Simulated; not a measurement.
A 15-atom cell of Ba3MgTa2O9 (P-3m1) from a materials database at its r2SCAN geometry, run at 3 levels of theory. Calculated for a static, non-magnetic cell.

The PBE+SOC input:
```yaml
crystal:
  lattice:
    - [5.7805223838, 0.0, 0.0]
    - [-2.8902611919, 5.0060792315, 0.0]
    - [0.0, 0.0, 7.1027024704]
  atoms:
    - { symbol: Ba, position: [0.3333333333, 0.6666666667, 0.663762871] }
    - { symbol: Ba, position: [0.0, 0.0, 0.0] }
    - { symbol: Ba, position: [0.6666666667, 0.3333333333, 0.336237129] }
    - { symbol: Mg, position: [0.0, 0.0, 0.5] }
    - { symbol: Ta, position: [0.3333333333, 0.6666666667, 0.1770361099] }
    - { symbol: Ta, position: [0.6666666667, 0.3333333333, 0.8229638901] }
    - { symbol: O, position: [0.8280873881, 0.1719126119, 0.6752050645] }
    - { symbol: O, position: [0.8280873881, 0.6561747762, 0.6752050645] }
    - { symbol: O, position: [0.3438252238, 0.1719126119, 0.6752050645] }
    - { symbol: O, position: [0.6561747762, 0.8280873881, 0.3247949355] }
    - { symbol: O, position: [0.1719126119, 0.3438252238, 0.3247949355] }
    - { symbol: O, position: [0.1719126119, 0.8280873881, 0.3247949355] }
    - { symbol: O, position: [0.5, 0.0, 0.0] }
    - { symbol: O, position: [0.0, 0.5, 0.0] }
    - { symbol: O, position: [0.5, 0.5, 0.0] }
kpoints:
  mp_grid: { grid: [6, 6, 4] }
  band_path:
    path:
      - [0.0, 0.0, 0.0]
      - [0.5, 0.0, 0.0]
      - [0.3333333333, 0.3333333333, 0.0]
      - [0.0, 0.0, 0.5]
      - [0.5, 0.0, 0.5]
      - [0.3333333333, 0.3333333333, 0.5]
    npoints: 1
hamiltonian:
  xc: pbe
scf:
  occupations: { method: fixed }
  n_extra_bands: 14
magnetization:
  noncollinear: true
  spin_orbit: true
output:
  forces: true
  stress: true
  eigenvalues: true
```

Main results, then, where recorded, the levels near the gap in eV from the Fermi energy (columns number the bands from 0), one row a point of the path (Γ, M, K, A, L, H):
```
Crystal: 15 atoms, lattice volume = 205.536 Å³
Symmetry: 12 space group operations + 12 with time reversal
Magnetic group: BNS 164.86 (UNI 1316)
```
```
Basis set: ecut = 420 eV, 4055 PW (Γ)
Bands: 134, of which v1, the nominal top of the filled ones, is band 120 counted from 1 (119 counted from 0)
k-points: 24 of 144
Free energy (F): -44826.217175 eV
Fermi energy:    9.959107 eV
--- Forces (eV/Å), atoms counted from 1 ---
  atom   1  Ba      0.00000      0.00000      0.01095
  atom   2  Ba      0.00000      0.00000      0.00000
  atom   3  Ba      0.00000      0.00000    -0.01095
  atom   4  Mg      0.00000      0.00000      0.00000
  atom   5  Ta      0.00000      0.00000    -0.17936
  atom   6  Ta      0.00000      0.00000      0.17936
  atom   7  O       0.19412    -0.11208    -0.13863
  atom   8  O       0.00000      0.22415    -0.13863
  atom   9  O     -0.19412    -0.11208    -0.13863
  atom  10  O       0.19412      0.11208      0.13863
  atom  11  O       0.00000    -0.22415      0.13863
  atom  12  O     -0.19412      0.11208      0.13863
  atom  13  O       0.00000      0.00000      0.00000
  atom  14  O       0.00000      0.00000      0.00000
  atom  15  O       0.00000      0.00000      0.00000
--- Stress (GPa, compression-positive) ---
        3.521509       0.000000       0.000000
        0.000000       3.521509       0.000000
        0.000000       0.000000       3.446254
  P = ⅓ Tr σ = 3.4964 GPa (34.964 kbar)
```
```tsv
band_114	band_115	band_116	band_117	band_118	band_119	band_120	band_121	band_122	band_123	band_124	band_125
-0.232	-0.232	-0.184	-0.184	-0.123	-0.123	3.373	3.373	3.515	3.515	3.765	3.765
-0.616	-0.616	-0.551	-0.551	-0.055	-0.055	4.031	4.031	4.554	4.554	4.825	4.825
-0.326	-0.326	-0.323	-0.323	-0.254	-0.254	4.603	4.603	4.673	4.673	4.698	4.698
-0.018	-0.018	0.000	0.000	0.000	0.000	3.724	3.724	3.847	3.847	4.113	4.113
-0.589	-0.589	-0.409	-0.409	-0.271	-0.271	3.702	3.702	4.706	4.706	4.887	4.887
-0.611	-0.611	-0.604	-0.604	-0.577	-0.577	4.292	4.292	4.439	4.439	4.442	4.442
```

PBE+SOC gives an indirect gap of 3.37 eV, from A to Γ; the least direct gap is 3.50 eV at Γ.

Question: Another run on the same cell gave
```
Basis set: ecut = 420 eV, 4055 PW (Γ)
Bands: 67, of which v1, the nominal top of the filled ones, is band 60 counted from 1 (59 counted from 0)
k-points: 14 of 72
hybrid outer 1: dexx = +5.658e-2 eV, tail = 1.24e-4 eV
hybrid outer 2: dexx = +1.529e-6 eV, tail = 2.91e-8 eV, Δε = 4.07e-3 eV, ΔF = 1.31e-2 eV/Å
hybrid outer 3: dexx = +6.504e-10 eV, tail = 4.88e-10 eV, Δε = 2.77e-5 eV, ΔF = 1.71e-4 eV/Å
Free energy (F): -44781.339088 eV
Fermi energy:    8.879662 eV
--- Forces (eV/Å), atoms counted from 1 ---
  atom   1  Ba      0.00000      0.00000    -0.01792
  atom   2  Ba      0.00000      0.00000      0.00000
  atom   3  Ba      0.00000      0.00000      0.01792
  atom   4  Mg      0.00000      0.00000      0.00000
  atom   5  Ta      0.00000      0.00000      0.15916
  atom   6  Ta      0.00000      0.00000    -0.15916
  atom   7  O     -0.15523      0.08962      0.12666
  atom   8  O       0.00000    -0.17925      0.12666
  atom   9  O       0.15523      0.08962      0.12666
  atom  10  O     -0.15523    -0.08962    -0.12666
  atom  11  O       0.00000      0.17925    -0.12666
  atom  12  O       0.15523    -0.08962    -0.12666
  atom  13  O       0.00000      0.00000      0.00000
  atom  14  O       0.00000      0.00000      0.00000
  atom  15  O       0.00000      0.00000      0.00000
--- Stress (GPa, compression-positive) ---
       -1.041415       0.000000       0.000000
        0.000000      -1.041415       0.000000
        0.000000       0.000000      -0.966235
  P = ⅓ Tr σ = -1.0164 GPa (-10.164 kbar)
```
```tsv
band_57	band_58	band_59	band_60	band_61	band_62
-0.254	-0.184	-0.184	4.885	5.039	5.039
-0.640	-0.619	-0.052	5.543	6.171	6.246
-0.344	-0.344	-0.258	6.247	6.316	6.316
0.000	0.000	0.000	5.291	5.390	5.390
-0.637	-0.421	-0.296	5.188	6.342	6.443
-0.657	-0.657	-0.641	5.923	5.931	5.931
```
Which level of theory and mesh gave it?

Answer: It is HSE06, judged by the exchange loop and the size of the gap (a near hybrid could fit too), on 6×6×2; the blocks that differ from the first input, but for the band path:
```yaml
kpoints:
  mp_grid: { grid: [6, 6, 2] }
hamiltonian:
  xc: hse06
scf:
  occupations: { method: fixed }
  n_extra_bands: 7
```
(magnetization left out)
With HSE06 the valence top lies at A and the conduction bottom at Γ, 4.89 eV higher; the smallest vertical gap, at Γ, is 5.07 eV. The mean pressure at these positions is -1.0 GPa, compression counted positive. (The program warns that its thresholds are loose for a hybrid's stress.)

PBE0. Against the first input these blocks differ (the band path and keys that only write files left aside):
```yaml
kpoints:
  mp_grid: { grid: [6, 6, 2] }
hamiltonian:
  xc: pbe0
scf:
  occupations: { method: fixed }
  n_extra_bands: 7
```
(magnetization left out)

```
Basis set: ecut = 420 eV, 4055 PW (Γ)
Bands: 67, of which v1, the nominal top of the filled ones, is band 60 counted from 1 (59 counted from 0)
k-points: 14 of 72
Exchange kernel: α = 0.2500, full range, Wigner–Seitz truncation, v(0) = 19400.1157 eV·Å³, q-mesh 6×6×2
hybrid outer 1: dexx = +7.614e-2 eV, tail = 1.48e-4 eV
hybrid outer 2: dexx = +3.041e-6 eV, tail = 5.70e-8 eV, Δε = 5.29e-3 eV, ΔF = 1.65e-2 eV/Å
hybrid outer 3: dexx = +1.622e-9 eV, tail = 1.61e-9 eV, Δε = 5.02e-5 eV, ΔF = 1.39e-4 eV/Å
Free energy (F): -44774.477183 eV
Fermi energy:    8.487966 eV
--- Forces (eV/Å), atoms counted from 1 ---
  atom   1  Ba      0.00000      0.00000    -0.02015
  atom   2  Ba      0.00000      0.00000      0.00000
  atom   3  Ba      0.00000      0.00000      0.02015
  atom   4  Mg      0.00000      0.00000      0.00000
  atom   5  Ta      0.00000      0.00000      0.16044
  atom   6  Ta      0.00000      0.00000    -0.16044
  atom   7  O     -0.15158      0.08751      0.12535
  atom   8  O       0.00000    -0.17503      0.12535
  atom   9  O       0.15158      0.08751      0.12535
  atom  10  O     -0.15158    -0.08751    -0.12535
  atom  11  O       0.00000      0.17503    -0.12535
  atom  12  O       0.15158    -0.08751    -0.12535
  atom  13  O       0.00000      0.00000      0.00000
  atom  14  O       0.00000      0.00000      0.00000
  atom  15  O       0.00000      0.00000      0.00000
--- Stress (GPa, compression-positive) ---
       -1.042860       0.000000       0.000000
        0.000000      -1.042860       0.000000
        0.000000       0.000000      -0.968423
  P = ⅓ Tr σ = -1.0180 GPa (-10.180 kbar)
```
```tsv
band_57	band_58	band_59	band_60	band_61	band_62
-0.257	-0.178	-0.178	5.643	5.798	5.798
-0.645	-0.616	-0.056	6.310	6.942	7.021
-0.348	-0.348	-0.261	7.024	7.095	7.095
0.000	0.000	0.000	6.054	6.153	6.153
-0.639	-0.421	-0.301	5.948	7.117	7.220
-0.657	-0.657	-0.647	6.694	6.703	6.703
```

With PBE0 the valence top lies at A and the conduction bottom at Γ, 5.64 eV higher; the smallest vertical gap, at Γ, is 5.82 eV. The mean pressure at these positions is -1.0 GPa, compression counted positive. The stress of a hybrid is loosely converged here.

The hybrids run on coarser meshes, which limits their stresses and small splittings of levels.

Totals of different functionals, or with and without spin-orbit coupling, can't be compared.

Only the levels marked +SOC include spin-orbit coupling.

The meshes of the hybrids are coarse, so their gaps aren't converged to the digits shown.

Timing: 6 timed runs behind this (inputs of 15 atoms) took 72 s to 5.9 min of wall time each (median 94 s), on one NVIDIA H100 GPU, with 2 threads of AMD EPYC 7R13 (Zen 3). Among them: PBE band structure, 89 s; r2SCAN relaxation, 90 s; PBE relaxation, 97 s; PBE0 single point, 5.3 min; HSE06 single point, 5.9 min. This isn't a like-for-like benchmark. The hosts were shared, so the times are rough. The program was a development build.
